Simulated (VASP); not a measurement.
Runs of VASP 6.6.1 on NaHF2. It takes space group R-3m (No. 166, trigonal). The conventional cell has a = 3.474 Å, b = 3.474 Å, c = 13.750 Å, α = 90.00°, β = 90.00°, γ = 120.00°. Na (site symmetry -3m) is surrounded by 6 F at 2.32 Å. F (site symmetry 3m) is surrounded by 1 H at 1.13 Å. H (site symmetry -3m) has 2 F at 1.13 Å as nearest neighbours. 

| task | level | potentials or basis | cell | smearing | further INCAR settings | gap on the mesh (eV) | pressure (GPa) | largest force (eV/Å) |
| --- | --- | --- | --- | --- | --- | --- | --- | --- |
| single point | PBE | VASP PAW PBE potentials, release 54 (Na_pv, F, H) | as given | gaussian 0.05 eV | ALGO = Normal; EDIFF = 1e-06 | 6.95 | 1.9 | 0.36 |
| atomic charges | vdW-DF2 | VASP PAW PBE potentials, release 64 (Na_pv, F, H) | volume scaled by 0.96 | tetrahedron | ALGO = Normal; EDIFF = 1e-07 | (a) | 4.3 | 1.04 |
| single point | PBE | VASP PAW PBE potentials, release 54 (Na_pv, F, H) | as given | gaussian 0.05 eV | ALGO = Normal; EDIFF = 1.00e-06 | 6.95 | 1.9 | 0.36 |
| atomic charges | AM05 | VASP PAW PBE potentials, release 54 (Na_pv, F, H) | cell strained at random at fixed volume | gaussian 0.05 eV | ALGO = Fast; EDIFF = 1e-06 | 7.10 | 1.4 | 0.24 |

Alike in all rows: no spin polarisation; k mesh 9 × 9 × 9; cutoff (eV) 520.

Question: Fill in the values left out.

Answer: (a) 6.76.

Caveats: an odd mesh through Γ misses points on the zone boundary, where band edges often lie; the PAW data sets were made with another functional, which shifts forces and pressure a little (some runs).

Cost: 4 timed runs behind this (inputs of 4 atoms) needed 61 s to 6.5 min of wall time each, on one MPI rank of AMD EPYC 9R45 (Zen 5). Launch command of the longest: `mpirun -np 1 vasp_std > vasp.out`. The hosts were shared, so the times are rough.
